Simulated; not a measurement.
# Debugging a calculation of ScAl₂

Someone meant to compute ScAl₂ with PBEsol, plane waves and PAW and wrote this input.

```yaml
crystal:
  lattice:
    - [0.0, 3.7776526849, 3.7776526849]
    - [3.7776526849, 0.0, 3.7776526849]
    - [3.7776526849, 3.7776526849, 0.0]
  atoms:
    - { symbol: Sc, position: [0.5, 0.5, 0.5] }
    - { symbol: Sc, position: [0.75, 0.75, 0.75] }
    - { symbol: Al, position: [0.125, 0.125, 0.125] }
    - { symbol: Al, position: [0.625, 0.125, 0.125] }
    - { symbol: Al, position: [0.125, 0.625, 0.125] }
    - { symbol: Al, position: [0.125, 0.125, 0.625] }
basis:
  ecutwfc: 420
kpoints:
  mp_grid: { grid: [8, 8, 8] }
hamiltonian:
  xc: pbesol
scf:
  occupations: { method: gaussian, width: 0.1 }
  n_extra_bands: 0
output:
  forces: true
  stress: true
  eigenvalues: true
```

Command:

```bash
dft run input.yaml --threads 1 --pin off --max-ram 2560MiB --backend cpu --events-out ev --progress --plain --runs-dir out
```

The program printed:

```text
Error: inconsistent input (scf.n_extra_bands, scf.occupations.method): n_bands = 17 leaves no empty band above the 17 bands per channel that the deck's 34 electrons occupy, and the occupations search for the Fermi level (a smearing at a finite width, or tetrahedra): a level found among occupied bands alone can fill a metal as an insulator …
```

**Question.** Name the fault and the cure.

**Answer.** The fault is no empty bands beside a smearing. A smearing spreads electrons over states above the Fermi level, and these must be among the bands solved. The cure is more bands.

Mended input, as a difference:

```diff
 scf:
-  n_extra_bands: 0
```

The mended run converges, with no gap, a pressure of -1.03 GPa.

The mended run took 7.6 s on 1 thread of Intel(R) Xeon(R) Platinum 8259CL CPU @ 2.50GHz (Skylake/Cascade Lake) (shared host), peak memory 0.45 GiB.